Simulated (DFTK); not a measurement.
# Na (Im-3m) in DFTK: settings compared, part 2 of 2

DFTK 0.8.2. The steps go on from the part before.

### 11 Single point, AM05, 41.61 Å³/atom (volume scaled by 1.06)

File run.jl:

```julia
using DFTK
using PseudoPotentialData
using Unitful, UnitfulAtomic
using LinearAlgebra, Printf
include("save.jl")
disable_threading()

# lattice vectors are the columns
lattice = austrip(1u"Å") * [        -2.141          2.141          2.141;
                    2.141         -2.141          2.141;
                    2.141          2.141         -2.141]
symbols   = [:Na]
positions = [[0.0, 0.0, 0.0]]
pseudopotentials = Dict(:Na => "Na.upf")
elements = Dict(s => ElementPsp(s, pseudopotentials; rcut=10.0) for s in unique(symbols))
atoms    = [elements[s] for s in symbols]

build_model(lattice, positions; symmetries=true) =
    model_DFT(lattice, atoms, positions;
              functionals=[:gga_x_am05, :gga_c_am05],
              temperature=austrip(0.05u"eV"),
              smearing=Smearing.FermiDirac(),
              symmetries)
Ecut  = 35.0  # hartree
kgrid = [7, 7, 7]
tol   = 1e-6
to_GPa = ustrip(uconvert(u"GPa", 1u"hartree/bohr^3"))

results["points"] = []
for scale in [0.94, 0.96, 0.98, 1.0, 1.02, 1.04, 1.06]
    println("\n=== scale = ", scale)
    model = build_model(cbrt(scale) * lattice, positions)
    basis = PlaneWaveBasis(model; Ecut, kgrid)
    t0 = time()
    scfres = self_consistent_field(basis;
                                   tol,
                                   nbandsalg=AdaptiveBands(model; n_bands_converge=9))
    seconds = time() - t0
    @printf "SCF: %d iterations, %.1f s\n" scfres.n_iter seconds
    forces = compute_forces_cart(scfres)
    stress = compute_stresses_cart(scfres)
    @printf "V = %.5f Å^3  F = %.8f Ha  max force = %.5f eV/Å  p = %.4f GPa\n" ustrip(auconvert(u"Å^3", model.unit_cell_volume)) scfres.energies.total ustrip(auconvert(u"eV/Å", maximum(norm, forces))) (-tr(stress) / 3 * to_GPa)
    push!(results["points"], save_scf!(scfres; forces, stress, d=Dict{String,Any}("seconds" => seconds, "n_matvec" => get(scfres, :n_matvec, 0))))
end

# third-order Birch-Murnaghan fit in x = V^(-2/3)
V = [0.94, 0.96, 0.98, 1.0, 1.02, 1.04, 1.06] * abs(det(lattice))
E = [p["total"] for p in results["points"]]
x = V .^ (-2 / 3)
c = [x .^ 0 x x .^ 2 x .^ 3] \ E
Δ = c[3]^2 - 3c[2] * c[4]
if Δ > 0
    x0 = (-c[3] + sqrt(Δ)) / 3c[4]
    B0 = 4 / 9 * x0^(7 / 2) * (2c[3] + 6c[4] * x0)
    @printf "V0 = %.4f Å^3  B0 = %.2f GPa\n" ustrip(auconvert(u"Å^3", x0^(-3 / 2))) B0 * to_GPa
end
```

The run is started by

```console
> julia --threads=1 run.jl  # one pass of the loop, scale = 1.06; save.jl only writes the numbers to a file and isn't shown; printed stress counts tension as positive
```

It converged, with:

* Free energy: -1155.6629 eV
* Band gap on the k mesh: none (metal or under the smearing width)

Caveat: the cutoff is short for these potentials, so energies and forces aren't converged, fitted volumes are rough and the log's stress (off by 3 to 10 GPa or more in trials) isn't used; the potentials were made for another functional, which shifts forces and pressure.

### 12 Equation of state, RPBE

Edit run.jl of step 11 so:

```diff
@@ -4,2 +4,3 @@
 using LinearAlgebra, Printf
+using AtomsBase
 include("save.jl")
@@ -7,10 +8,12 @@
 
-# lattice vectors are the columns
-lattice = austrip(1u"Å") * [        -2.141          2.141          2.141;
-                    2.141         -2.141          2.141;
-                    2.141          2.141         -2.141]
-symbols   = [:Na]
-positions = [[0.0, 0.0, 0.0]]
-pseudopotentials = Dict(:Na => "Na.upf")
-elements = Dict(s => ElementPsp(s, pseudopotentials; rcut=10.0) for s in unique(symbols))
+cell = [[-2.141, 2.141, 2.141],
+        [2.141, -2.141, 2.141],
+        [2.141, 2.141, -2.141]]u"Å"
+system = periodic_system([:Na => [0.0, 0.0, 0.0]],
+                         cell; fractional=true)
+lattice   = austrip.(hcat(cell_vectors(system)...))
+symbols   = atomic_symbol(system, :) .|> Symbol
+positions = [lattice \ austrip.(position(system, i)) for i in 1:length(system)]
+pseudopotentials = PseudoFamily("dojo.nc.sr.pbe.v0_5.stringent.upf")
+elements = Dict(s => ElementPsp(s, pseudopotentials) for s in unique(symbols))
 atoms    = [elements[s] for s in symbols]
@@ -19,3 +22,3 @@
     model_DFT(lattice, atoms, positions;
-              functionals=[:gga_x_am05, :gga_c_am05],
+              functionals=[:gga_x_rpbe, :gga_c_pbe],
               temperature=austrip(0.05u"eV"),
@@ -23,4 +26,4 @@
               symmetries)
-Ecut  = 35.0  # hartree
-kgrid = [7, 7, 7]
+Ecut  = 44.0  # hartree
+kgrid = [6, 6, 6]
 tol   = 1e-6
```

Potentials or basis: dojo.nc.sr.pbe.v0_5.stringent.upf (PBE).

The run is started by

```console
> julia --threads=1 run.jl  # save.jl only writes the numbers to a file and isn't shown; printed stress counts tension as positive
```

The run converged. Its results:

```yaml
Equilibrium_volume: 40.10 Å³/atom
Bulk_modulus: 6.8 GPa
Pressure_derivative_of_the_bulk_modulus: 3.7
```

Energy against volume, from the lowest point:
| volume (Å³/atom) | energy (meV/atom) |
| --- | --- |
| 36.901 | 6.16 |
| 37.686 | 3.39 |
| 38.471 | 1.49 |
| 39.256 | 0.38 |
| 40.041 | 0.00 |
| 40.827 | 0.27 |
| 41.612 | 1.15 |

Caveat: the potentials were made for another functional, which shifts forces and pressure. RPBE and its kin give volumes clearly too large for solids.

### 13 For comparison

An earlier run on the cell as given: functional PBE; potentials or basis dojo.nc.sr.pbe.v0_4_1.standard.upf (PBE); cutoff 1197 eV; k mesh 9 × 9 × 9; occupations fermi-dirac, width 0.05 eV; no spin polarisation.

- Pressure: -0.4 GPa
- Band gap on the k mesh: none (metal or under the smearing width)

### 14 Summary

| task | level | potentials or basis | k mesh | cutoff (eV) | gap on the mesh (eV) |
| --- | --- | --- | --- | --- | --- |
| band structure | PBEsol | SPMS 1.0 (PBE) | 9 × 9 × 9 | 816 | none |
| equation of state | PBEsol | PseudoDojo 0.4 stringent (PBEsol) | 6 × 6 × 6 | 1197 | - |
| equation of state | AM05 | SG15 1.2 (PBE) | 7 × 7 × 7 | 952 | - |
| equation of state | RPBE | dojo.nc.sr.pbe.v0_5.stringent.upf (PBE) | 6 × 6 × 6 | 1197 | - |
| single point | PBE | dojo.nc.sr.pbe.v0_4_1.standard.upf (PBE) | 9 × 9 × 9 | 1197 | none |

Alike in all rows: no spin polarisation; cell as given; smearing fermi-dirac 0.05 eV.

Caveats: the potentials were made for another functional, which shifts forces and pressure (some runs); the minimum lies near or beyond the end of the volumes run (some runs).

Absolute energies hang on the potentials; compare differences alone.
